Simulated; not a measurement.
# Si3W5: one candidate structure, part 2 of 3

Where does Si3W5 go from the start given, structure listed in a database for this formula (I4/mcm, No. 140)?

DFT PBE, scalar-relativistic, plane waves, PAW. The steps go on from the part before.

**3. Coarse relaxation**

Contents of input.yaml:

```yaml
crystal:
  lattice:
    - [-4.8154486308, 4.8154486308, 2.470454183]
    - [4.8154486308, -4.8154486308, 2.470454183]
    - [4.8154486308, 4.8154486308, -2.470454183]
  atoms:
    - { symbol: Si, position: [0.25, 0.25, 0.0] }
    - { symbol: Si, position: [0.75, 0.75, 0.0] }
    - { symbol: Si, position: [0.66777202, 0.83222798, 0.5] }
    - { symbol: Si, position: [0.16777202, 0.66777202, 0.83554403] }
    - { symbol: Si, position: [0.83222798, 0.33222798, 0.16445597] }
    - { symbol: Si, position: [0.33222798, 0.16777202, 0.5] }
    - { symbol: W, position: [0.27665031, 0.42409474, 0.70074505] }
    - { symbol: W, position: [0.72334969, 0.57590526, 0.29925495] }
    - { symbol: W, position: [0.25, 0.75, 0.5] }
    - { symbol: W, position: [0.75, 0.25, 0.5] }
    - { symbol: W, position: [0.42409474, 0.72334969, 0.14744443] }
    - { symbol: W, position: [0.57590526, 0.27665031, 0.85255557] }
    - { symbol: W, position: [0.22334969, 0.92409474, 0.14744443] }
    - { symbol: W, position: [0.07590526, 0.22334969, 0.29925495] }
    - { symbol: W, position: [0.92409474, 0.77665031, 0.70074505] }
    - { symbol: W, position: [0.77665031, 0.07590526, 0.85255557] }
basis:
  ecutwfc: 420
kpoints:
  mp_grid: { grid: [4, 4, 4] }
hamiltonian:
  xc: pbe
scf:
  occupations: { method: gaussian, width: 0.1 }
  lower_state_search: "off"
output:
  forces: true
  stress: true
  eigenvalues: true
relax:
  adjacent_minimum: "off"
  f_tol: 0.04
  max_steps: 70
  cell: { stress_tol: 0.4 }
```

Command:

```console
$ dft run input.yaml --threads 1 --pin off --max-ram 2560MiB --backend cpu --events-out ev --progress --plain --runs-dir out
```

Standard output:

```text
Warning: RAYON_NUM_THREADS=1 ignored (pool sized by the plan → 1); use --threads N
Engine: dft, x86_64-unknown-linux-gnu
Pseudopotentials: kind: paw
Pseudopotential: Si, paw, valence charge 4, recommended cutoff 420 eV (normal), Si.paw
Pseudopotential: W, paw, valence charge 14, recommended cutoff 420 eV (normal), W.paw
Functional definition: PBE
  parameter kappa = 0.804
  parameter beta = 0.06672455060314922
  exchange = pbe_x(kappa = kappa, mu = beta*pi^2/3)
  correlation = pbe_c(beta = beta)
Crystal: 16 atoms, lattice volume = 229.145 Å³
Basis set: ecut = 420 eV, 4413 PW (Γ), exchange–correlation on 100×100×100 points (8 copies of the dense FFT grid, shifted against one another)
Bands: 99, of which v1, the nominal top of the filled ones, is band 82 counted from 1 (81 counted from 0)
Symmetry: 16 space group operations
Space group: I4/mcm (ITA 140), of the structure as read, at distance tolerance 6.1e-5 Å
k-points: 13 of 64
Non-local potential: Si, projectors of the file, l = 0: 2, l = 1: 2, l = 2: 2
Non-local potential: W, projectors of the file, l = 0: 3, l = 1: 2, l = 2: 2, l = 3: 1
PAW form: soft (Blöchl's): semilocal exchange-correlation on the pseudo side does not see the compensation charge
PAW one-centre angular grid: Si, 110 points (default); XC on 64 Gauss nodes
PAW one-centre angular grid: W, 590 points (default); XC on 64 Gauss nodes
Initial density: superposition of atomic densities (neutral atoms: chi_scale 0, normalization atom), corrected by the library's trained network
Initial wavefunctions: pseudopotential atomic-orbital guess
Functional: x = pbe(κ = 0.804, μ = 0.2195149727645171), c = pbe(β = 0.06672455060314922)
SCF iter   1: F=—  HF=-107665.757881 eV  |F-HF|=—  |Δ(HF+E_count)|=         —  Δρ=6.72e-3  dr2=1.47e-1  ethr=1.77e-3  ⟨swp⟩=6.4  Hψ=5189  notcnv=0
preconditioner: auto → Kerker (q_TF=auto, 2.580 Å⁻¹)  [metal: Δε(μ)=0.038 eV  Ē_g=6.134 eV  σ=0.100 eV  W_gap=0.21  n_scr=54 (ndim 8)  ℏωp=22.5 eV  f_vac=0.000  D(μ)=9.22/eV (n_scr^D=74)]
SCF iter   2: F=—  HF=-107665.738568 eV  |F-HF|=—  |Δ(HF+E_count)|=   1.93e-2  Δρ=3.77e-3  dr2=4.51e-2  ethr=8.94e-5  ⟨swp⟩=1.2  Hψ=1489  notcnv=0  defer=1
SCF iter   3: F=—  HF=-107665.731383 eV  |F-HF|=—  |Δ(HF+E_count)|=   7.19e-3  Δρ=4.65e-4  dr2=5.50e-4  ethr=2.75e-5  ⟨swp⟩=2.0  Hψ=1602  notcnv=0  defer=1
SCF iter   4: F=—  HF=-107665.731304 eV  |F-HF|=—  |Δ(HF+E_count)|=   7.85e-5  Δρ=1.08e-4  dr2=4.12e-5  ethr=3.35e-7  ⟨swp⟩=2.0  Hψ=1735  notcnv=0  defer=1
SCF iter   5: F=—  HF=-107665.731471 eV  |F-HF|=—  |Δ(HF+E_count)|=   1.67e-4  Δρ=2.13e-5  dr2=1.54e-6  ethr=2.51e-8  ⟨swp⟩=2.0  Hψ=1591  notcnv=0  defer=1
SCF iter   6: F=—  HF=-107665.731471 eV  |F-HF|=—  |Δ(HF+E_count)|=   2.00e-7  Δρ=4.00e-6  dr2=1.06e-7  ethr=6.10e-11  ⟨swp⟩=11.2  Hψ=6002  notcnv=0
SCF iter   7: F=-107665.731471 eV  HF=-107665.731471 eV  |F-HF|=1.34e-9  |Δ(HF+E_count)|=   1.52e-8  Δρ=8.14e-7  dr2=2.05e-9  ethr=6.10e-11  ⟨swp⟩=4.0  Hψ=3771  notcnv=0
SCF 1 converged in 7 iterations: F = -107665.731471 eV  dr2 = 2.05e-9
relax step   1: F+E_penalty+E_count = -107665.73147065 eV  Δ(F+E_penalty+E_count) = +0.000e0 eV  max|allowed force component| = 5.187e-2 eV/Å  Δτ_max = 0.0000 Å  P = +4.248 GPa  Ω = 229.145 Å³  (7 SCF iters, dr2 threshold 1.00e-7 eV, accepted)
Crystal: 16 atoms, lattice volume = 236.768 Å³
Basis set: ecut = 420 eV, 4621 PW (Γ), exchange–correlation on 100×100×100 points (8 copies of the dense FFT grid, shifted against one another)
Initial density: handed on by an earlier stage of this run
Initial wavefunctions: those handed on with the density
iter 1 solved again at ethr=2.36e-6 eV; its pass at ethr=3.10e-3 eV (dr2=3.87e-3 eV) is discarded
SCF iter   1: F=—  HF=-107665.714061 eV  |F-HF|=—  |Δ(HF+E_count)|=         —  Δρ=1.37e-3  dr2=4.01e-3  ethr=2.36e-6  ⟨swp⟩=2.0  Hψ=6516  notcnv=0
preconditioner: auto → Kerker (q_TF=auto, 2.566 Å⁻¹)  [metal: Δε(μ)=0.006 eV  Ē_g=5.941 eV  σ=0.100 eV  W_gap=0.04  n_scr=54 (ndim 8)  ℏωp=22.1 eV  f_vac=0.000  D(μ)=10.03/eV (n_scr^D=86)]
SCF iter   2: F=—  HF=-107665.713171 eV  |F-HF|=—  |Δ(HF+E_count)|=   8.89e-4  Δρ=8.22e-4  dr2=1.41e-3  ethr=2.36e-6  ⟨swp⟩=1.5  Hψ=1293  notcnv=0
SCF iter   3: F=—  HF=-107665.713016 eV  |F-HF|=—  |Δ(HF+E_count)|=   1.55e-4  Δρ=9.56e-5  dr2=1.99e-5  ethr=8.60e-7  ⟨swp⟩=2.0  Hψ=1824  notcnv=0
iter 4 did not close the SCF: its close was put off for the readings that it lacked (scf_convergence_deferred on its scf_iter line)
SCF iter   4: F=-107665.713012 eV  HF=-107665.713012 eV  |F-HF|=4.25e-7  |Δ(HF+E_count)|=   4.32e-6  Δρ=1.53e-5  dr2=6.65e-7  ethr=1.21e-8  ⟨swp⟩=2.0  Hψ=1825  notcnv=0
iter 5 did not close the SCF: its close was put off for the readings that it lacked (scf_convergence_deferred on its scf_iter line)
SCF iter   5: F=-107665.713012 eV  HF=-107665.713012 eV  |F-HF|=1.21e-8  |Δ(HF+E_count)|=   9.67e-8  Δρ=3.30e-6  dr2=2.77e-8  ethr=4.06e-10  ⟨swp⟩=2.2  Hψ=1859  notcnv=0
SCF iter   6: F=-107665.713012 eV  HF=-107665.713012 eV  |F-HF|=1.28e-9  |Δ(HF+E_count)|=   4.13e-9  Δρ=8.75e-7  dr2=2.39e-9  ethr=1.69e-11  ⟨swp⟩=1.8  Hψ=3320  notcnv=0
SCF 2 converged in 6 iterations: F = -107665.713012 eV  dr2 = 2.39e-9
relax step   2: F+E_penalty+E_count = -107665.71301185 eV  Δ(F+E_penalty+E_count) = +1.846e-2 eV  max|allowed force component| = 1.495e-1 eV/Å  Δτ_max = 0.0040 Å  P = -4.503 GPa  Ω = 236.768 Å³  energy of the carried Pulay correction = -2.907e-3 eV  (6 SCF iters, dr2 threshold 1.60e-6 eV, rejected (line search))
Crystal: 16 atoms, lattice volume = 232.794 Å³
Basis set: ecut = 420 eV, 4541 PW (Γ), exchange–correlation on 100×100×100 points (8 copies of the dense FFT grid, shifted against one another)
iter 1 solved again at ethr=1.36e-6 eV; its pass at ethr=3.10e-3 eV (dr2=2.24e-3 eV) is discarded
SCF iter   1: F=—  HF=-107665.777731 eV  |F-HF|=—  |Δ(HF+E_count)|=         —  Δρ=9.15e-4  dr2=1.96e-3  ethr=1.36e-6  ⟨swp⟩=3.0  Hψ=6612  notcnv=0
preconditioner: auto → Kerker (q_TF=auto, 2.574 Å⁻¹)  [metal: Δε(μ)=0.003 eV  Ē_g=6.044 eV  σ=0.100 eV  W_gap=0.02  n_scr=54 (ndim 8)  ℏωp=22.3 eV  f_vac=0.000  D(μ)=9.76/eV (n_scr^D=82)]
SCF iter   2: F=—  HF=-107665.777481 eV  |F-HF|=—  |Δ(HF+E_count)|=   2.50e-4  Δρ=5.51e-4  dr2=8.32e-4  ethr=1.20e-6  ⟨swp⟩=1.0  Hψ=1287  notcnv=0
SCF iter   3: F=—  HF=-107665.777332 eV  |F-HF|=—  |Δ(HF+E_count)|=   1.49e-4  Δρ=5.58e-5  dr2=1.91e-5  ethr=5.07e-7  ⟨swp⟩=2.0  Hψ=1586  notcnv=0
SCF iter   4: F=—  HF=-107665.777279 eV  |F-HF|=—  |Δ(HF+E_count)|=   5.29e-5  Δρ=1.38e-5  dr2=5.55e-7  ethr=1.17e-8  ⟨swp⟩=2.0  Hψ=1809  notcnv=0
SCF iter   5: F=—  HF=-107665.777495 eV  |F-HF|=—  |Δ(HF+E_count)|=   2.16e-4  Δρ=3.50e-6  dr2=4.07e-8  ethr=3.38e-10  ⟨swp⟩=2.0  Hψ=1869  notcnv=0
SCF iter   6: F=-107665.777495 eV  HF=-107665.777495 eV  |F-HF|=3.64e-10  |Δ(HF+E_count)|=   7.51e-9  Δρ=5.35e-7  dr2=6.16e-10  ethr=6.24e-12  ⟨swp⟩=5.8  Hψ=4451  notcnv=0
SCF 3 converged in 6 iterations: F = -107665.777495 eV  dr2 = 6.16e-10
relax step   3: F+E_penalty+E_count = -107665.77749500 eV  Δ(F+E_penalty+E_count) = -4.602e-2 eV  max|allowed force component| = 3.043e-2 eV/Å  Δτ_max = 0.0031 Å  P = -0.095 GPa  Ω = 232.794 Å³  energy of the carried Pulay correction = -1.403e-3 eV  (6 SCF iters, accepted)
Initial wavefunctions: pseudopotential atomic-orbital guess (no wavefunctions were taken with the density)
iter 1 solved again at ethr=2.13e-7 eV; its pass at ethr=3.10e-3 eV (dr2=3.50e-4 eV) is discarded
SCF iter   1: F=—  HF=-107665.778799 eV  |F-HF|=—  |Δ(HF+E_count)|=         —  Δρ=1.05e-4  dr2=9.61e-7  ethr=2.13e-7  ⟨swp⟩=3.5  Hψ=8295  notcnv=0
preconditioner: auto → Kerker (q_TF=auto, 2.574 Å⁻¹)  [metal: Δε(μ)=0.004 eV  Ē_g=6.044 eV  σ=0.100 eV  W_gap=0.02  n_scr=54 (ndim 8)  ℏωp=22.3 eV  f_vac=0.000  D(μ)=9.78/eV (n_scr^D=86)]
SCF iter   2: F=—  HF=-107665.779000 eV  |F-HF|=—  |Δ(HF+E_count)|=   2.01e-4  Δρ=5.37e-5  dr2=2.67e-7  ethr=5.86e-10  ⟨swp⟩=2.6  Hψ=2360  notcnv=0
iter 3 did not close the SCF: its close was put off for the readings that it lacked (scf_convergence_deferred on its scf_iter line)
SCF iter   3: F=-107665.779009 eV  HF=-107665.779009 eV  |F-HF|=6.26e-10  |Δ(HF+E_count)|=   8.72e-6  Δρ=1.16e-6  dr2=1.18e-9  ethr=1.63e-10  ⟨swp⟩=2.0  Hψ=2356  notcnv=0
iter 4 did not close the SCF: its close was put off for the readings that it lacked (scf_convergence_deferred on its scf_iter line)
SCF iter   4: F=-107665.779009 eV  HF=-107665.779009 eV  |F-HF|=1.46e-11  |Δ(HF+E_count)|=  8.88e-10  Δρ=4.73e-7  dr2=2.42e-10  ethr=1.00e-12  ⟨swp⟩=1.6  Hψ=1344  notcnv=0
iter 5 did not close the SCF: its close was put off for the readings that it lacked (scf_convergence_deferred on its scf_iter line)
SCF iter   5: F=-107665.779009 eV  HF=-107665.779009 eV  |F-HF|=4.37e-11  |Δ(HF+E_count)|=  8.73e-11  Δρ=3.29e-8  dr2=2.17e-12  ethr=1.00e-12  ⟨swp⟩=1.0  Hψ=1287  notcnv=0
SCF iter   6: F=-107665.779009 eV  HF=-107665.779009 eV  |F-HF|=1.46e-11  |Δ(HF+E_count)|=    0.00e0  Δρ=5.96e-9  dr2=7.95e-14  ethr=1.00e-12  ⟨swp⟩=2.2  Hψ=3034  notcnv=0
SCF 4 converged in 6 iterations: F = -107665.779009 eV  dr2 = 7.95e-14
relax step   4: F+E_penalty+E_count = -107665.77900852 eV  Δ(F+E_penalty+E_count) = -1.514e-3 eV  max|allowed force component| = 3.042e-2 eV/Å  Δτ_max = 0.0000 Å  P = -0.094 GPa  Ω = 232.794 Å³  stress off target by 1.44e-1 GPa  SCF on the basis re-selected at this cell (its energy is not comparable with the rows above)  (6 SCF iters)
basis re-selected at this cell: Δ(F+E_penalty+E_count) = -1.514e-3 eV, ΔP = +0.001 GPa vs the last step (what re-selecting the basis moved, of the pressure what is left beyond the Pulay correction that the steps carried, after the strain that the cell walked since its last selection, with what the two solves' SCF thresholds leave and, on support functions, any second-order correction that the steps lacked; it is no measure of the basis error at this ecutwfc). This SCF's stress stands 1.44e-1 GPa from its target on what of the cell is left free (relax.cell.stress_tol is 4.00e-1 GPa) and its largest allowed force component is 3.04e-2 eV/Å (relax.f_tol is 4.00e-2 eV/Å): within both
SCF converged after 6 iterations
Free energy (F): -107665.779009 eV
Harris-Foulkes:  -107665.779009 eV  (|F-HF|=1.46e-11)
Internal energy: -107665.730130 eV  (E = F + TS)
E sigma→0 (E₀):  -107665.754569 eV
Entropy (-TS):   -0.048879 eV (-3.055 meV/atom)
Fermi energy:    19.712084 eV
--- Per-component energies (eV) ---
  E_band       = -942.083370
  E_kinetic    = 4781.078928
  E_local      = -7761.714020  (includes V_loc(G=0)·N_el)
  E_nonlocal   = 157.558507
  E_hartree    = 2919.432661
  E_xc         = -3014.934273
  E_vxc        = -2688.146584  (∫ρ·V_xc dr)
  E_paw        = -88704.678803  (= ΣΔE_a)
  E_vpaw       = -1269.724904  (= ΣTr[D̂ρ^β])
  E_aug_tail   = -0.000611  (compensation charges beyond the density's cutoff)
  E_ewald      = -16042.472519
  E_smearing   = -0.048879  (= −TS)
  E_closure    = 0.000000  (closes the sum)
  Σ components = -107665.779009   (vs F -107665.779009, Δ=0.00e0)
--- Forces (eV/Å), atoms counted from 1 ---
  atom   1  Si    -0.00000000     0.00000000     0.00000000
  atom   2  Si    -0.00000000    -0.00000000     0.00000000
  atom   3  Si     0.00267867    -0.00267867     0.00000000
  atom   4  Si    -0.00267867    -0.00267867    -0.00000000
  atom   5  Si     0.00267867     0.00267867     0.00000000
  atom   6  Si    -0.00267867     0.00267867     0.00000000
  atom   7  W      0.00435301    -0.03041857     0.00000000
  atom   8  W     -0.00435301     0.03041857     0.00000000
  atom   9  W      0.00000000     0.00000000     0.00000000
  atom  10  W      0.00000000     0.00000000     0.00000000
  atom  11  W      0.03041857     0.00435301     0.00000000
  atom  12  W     -0.03041857    -0.00435301    -0.00000000
  atom  13  W      0.00435301     0.03041857     0.00000000
  atom  14  W      0.03041857    -0.00435301     0.00000000
  atom  15  W     -0.03041857     0.00435301    -0.00000000
  atom  16  W     -0.00435301    -0.03041857     0.00000000
  max |Σ_I F_I| component: 7.81e-18 eV/Å
--- Stress (GPa, compression-positive) ---
       -0.068566       0.000000       0.000000
        0.000000      -0.068566       0.000000
       -0.000000      -0.000000      -0.144044
  P = ⅓ Tr σ = -0.0937 GPa (-0.937 kbar)
--- Band table (eV; the first three rows and the last of 13) ---
  k-point 0: bands = ["-54.5609", "-54.5386", "-54.5386", "-54.5191", "-54.5141", "-54.5011", "-54.5011", "-54.4965", "-54.4898", "-54.3106", "-19.8586", "-19.0885", "-19.0854", "-19.0836", "-19.0836", "-19.0825", "-19.0825", "-19.0070", "-18.9409", "-18.9197", "-18.9197", "-18.8724", "-18.8344", "-18.8304", "-18.7804", "-18.7804", "-18.7029", "-18.6750", "-18.6702", "-18.6702", "-18.6388", "-18.6388", "-18.6294", "-18.5520", "-18.5520", "-18.5486", "-18.5386", "-18.5386", "-18.5168", "-17.7995", "6.9184", "9.1094", "10.1556", "10.4094", "10.4094", "12.2522", "12.3750", "12.3750", "12.5694", "12.8056", "14.1640", "14.1980", "14.4738", "14.4738", "14.6503", "14.6918", "14.7441", "14.7441", "15.3194", "15.3194", "15.4413", "15.4413", "15.6132", "15.7917", "15.8646", "16.1293", "16.2544", "16.2544", "16.7376", "16.7822", "17.1507", "17.1507", "17.2828", "17.4833", "17.6063", "18.2142", "18.2142", "18.9200", "19.2337", "19.2337", "20.0099", "20.0342", "20.0342", "20.2104", "20.6437", "20.8120", "20.8120", "20.9091", "20.9564", "21.4650", "21.7972", "22.0777", "22.0939", "22.0939", "22.1339", "22.2560", "22.2560", "22.6187", "22.6790"]
  k-point 1: bands = ["-54.5586", "-54.5423", "-54.5370", "-54.5187", "-54.5178", "-54.5005", "-54.4990", "-54.4962", "-54.4897", "-54.3106", "-19.8585", "-19.1190", "-19.1089", "-19.0824", "-19.0695", "-19.0487", "-19.0442", "-19.0065", "-18.9586", "-18.9457", "-18.9203", "-18.8747", "-18.8336", "-18.8286", "-18.7758", "-18.7689", "-18.7047", "-18.6904", "-18.6631", "-18.6604", "-18.6592", "-18.6278", "-18.6153", "-18.5726", "-18.5521", "-18.5484", "-18.5476", "-18.5269", "-18.5098", "-17.7995", "7.1308", "8.8611", "9.7576", "10.4624", "10.5364", "12.1216", "12.2057", "12.5861", "12.7925", "12.9372", "13.9251", "14.1618", "14.2524", "14.5336", "14.6143", "14.7051", "14.9080", "15.0278", "15.1453", "15.3160", "15.4824", "15.4872", "15.5711", "15.6334", "16.1263", "16.1737", "16.3747", "16.7710", "16.7798", "17.0934", "17.1224", "17.1460", "17.2861", "17.5704", "17.7749", "17.9830", "18.2677", "18.7235", "18.9820", "19.2725", "19.6274", "19.8388", "20.0902", "20.1970", "20.3059", "20.3341", "20.8012", "20.9805", "21.1856", "21.3995", "21.4044", "21.6460", "21.7924", "21.8911", "22.1331", "22.2747", "22.5122", "22.6004", "22.7183"]
  k-point 2: bands = ["-54.5546", "-54.5474", "-54.5349", "-54.5216", "-54.5184", "-54.4999", "-54.4975", "-54.4960", "-54.4896", "-54.3106", "-19.8584", "-19.1317", "-19.1083", "-19.0812", "-19.0549", "-19.0347", "-19.0314", "-19.0059", "-18.9642", "-18.9636", "-18.9431", "-18.8667", "-18.8414", "-18.8229", "-18.7646", "-18.7501", "-18.7115", "-18.7023", "-18.6706", "-18.6690", "-18.6528", "-18.6205", "-18.6099", "-18.5853", "-18.5524", "-18.5522", "-18.5433", "-18.5239", "-18.5059", "-17.7996", "7.4790", "8.3773", "9.6733", "10.5074", "10.5126", "12.0647", "12.1621", "12.5206", "12.5994", "13.7915", "13.8096", "13.8647", "14.3996", "14.4143", "14.5817", "14.5945", "14.8526", "14.9590", "15.1570", "15.3076", "15.5131", "15.5474", "15.6676", "15.8358", "16.0371", "16.2761", "16.7491", "16.7642", "17.1312", "17.2079", "17.2153", "17.3122", "17.4828", "17.5398", "17.6087", "18.0375", "18.3714", "18.6872", "18.9706", "19.1142", "19.1506", "19.4069", "19.8210", "19.9433", "19.9941", "20.5336", "20.7812", "20.7875", "21.0619", "21.1893", "21.2191", "21.5646", "21.5974", "21.7618", "22.1513", "22.2234", "22.3417", "22.6635", "23.0960"]
  k-point 12: bands = ["-54.5477", "-54.5437", "-54.5437", "-54.5283", "-54.5183", "-54.4962", "-54.4962", "-54.4954", "-54.4904", "-54.3106", "-19.8583", "-19.1400", "-19.0780", "-19.0780", "-19.0663", "-19.0663", "-18.9968", "-18.9784", "-18.9784", "-18.9714", "-18.9603", "-18.8621", "-18.8405", "-18.8121", "-18.7626", "-18.7626", "-18.7283", "-18.7054", "-18.6597", "-18.6597", "-18.6429", "-18.6429", "-18.6359", "-18.5812", "-18.5435", "-18.5435", "-18.5397", "-18.5397", "-18.4886", "-17.7997", "7.8256", "9.0475", "9.0475", "9.5424", "10.2585", "11.9825", "12.3984", "12.6918", "12.8691", "12.8691", "13.7746", "14.0120", "14.3194", "14.4297", "14.4297", "15.1225", "15.1813", "15.1813", "15.6376", "15.6376", "15.9881", "16.0267", "16.1985", "16.2862", "16.2983", "16.2983", "16.5060", "16.5060", "16.6133", "16.7409", "16.7409", "17.3135", "17.4795", "17.8915", "17.9931", "18.3769", "18.3769", "18.5078", "18.6919", "18.7780", "18.7780", "19.3422", "19.7063", "19.8007", "19.8007", "20.0095", "20.0095", "20.4215", "20.4693", "20.5869", "20.8620", "22.0543", "22.0543", "22.1964", "22.1964", "22.3069", "22.5037", "22.9838", "23.0756"]
--- Relaxed structure (3 steps of the walk, 2 accepted, 1 SCFs on fresh bases) ---
  F+E_penalty+E_count = -107665.77900852 eV   max|allowed force component| = 3.042e-2 eV/Å   (the final SCF, on the basis selected at the relaxed cell)
  cell:  # Å, volume = 232.7936 Å³
    - [-4.838880409673272, 4.838880409673272, 2.4855427327573536]
    - [4.838880409673272, -4.838880409673272, 2.4855427327573536]
    - [4.838880409673272, 4.838880409673272, -2.4855427327573536]
  atoms:
    - { symbol: Si, position: [0.25, 0.25, -2.8143851580901337e-21] }
    - { symbol: Si, position: [0.75, 0.75, -2.814385158090131e-21] }
    - { symbol: Si, position: [0.6678352968099243, 0.8321647031900757, 0.5] }
    - { symbol: Si, position: [0.1678352968099242, 0.6678352968099242, 0.8356705936198483] }
    - { symbol: Si, position: [0.8321647031900758, 0.3321647031900758, 0.1643294063801516] }
    - { symbol: Si, position: [0.33216470319007574, 0.16783529680992426, 0.5] }
    - { symbol: W, position: [0.27635453980295316, 0.4242252315081766, 0.7005797713111297] }
    - { symbol: W, position: [0.7236454601970468, 0.5757747684918235, 0.2994202286888703] }
    - { symbol: W, position: [0.24999999999999994, 0.7500000000000001, 0.5000000000000001] }
    - { symbol: W, position: [0.7500000000000001, 0.24999999999999994, 0.5000000000000001] }
    - { symbol: W, position: [0.42422523150817654, 0.7236454601970468, 0.14787069170522338] }
    - { symbol: W, position: [0.5757747684918234, 0.27635453980295316, 0.8521293082947765] }
    - { symbol: W, position: [0.22364546019704684, 0.9242252315081766, 0.14787069170522343] }
    - { symbol: W, position: [0.07577476849182348, 0.22364546019704684, 0.2994202286888703] }
    - { symbol: W, position: [0.9242252315081766, 0.7763545398029532, 0.7005797713111297] }
    - { symbol: W, position: [0.7763545398029532, 0.07577476849182348, 0.8521293082947767] }
```

Run time: 40 s. Hardware: 1 thread of Intel Xeon 6975P-C (Granite Rapids), shared host; peak memory 0.68 GiB.

Relaxation path:

| step | energy from step 1 (eV/cell) | largest force component (eV/Å) | pressure (GPa) | volume (Å³) |
| --- | --- | --- | --- | --- |
| 1 | 0.0000 | 0.0519 | 4.25 | 229.14 |
| 2 | 0.0185 | 0.1495 | -4.50 | 236.77 |
| 3 | -0.0460 | 0.0304 | -0.09 | 232.79 |
| 4 | -0.0475 | 0.0304 | -0.09 | 232.79 |

Step 1 is the start. Step 4 repeats the geometry before it on a plane-wave basis chosen anew for that cell, so its energy need not be comparable with the rows above. Step 2 was tried and not accepted.

Lengths and angles in the start's conventional setting:

|  | before | after | change |
| --- | --- | --- | --- |
| a (Å) | 9.631 | 9.678 | +0.5 % |
| b (Å) | 9.631 | 9.678 | +0.5 % |
| c (Å) | 4.941 | 4.971 | +0.6 % |
| volume (Å³/atom) | 14.32 | 14.55 | +1.6 % |
| shortest distance (Å) | 2.470 | 2.486 | +0.6 % |
| space group (0.01 Å) | I4/mcm | I4/mcm | same |

Forces and stress were held to the start's 16 operations: a distortion of lower symmetry was not tested.

(Part 2 of 3 ends here.)
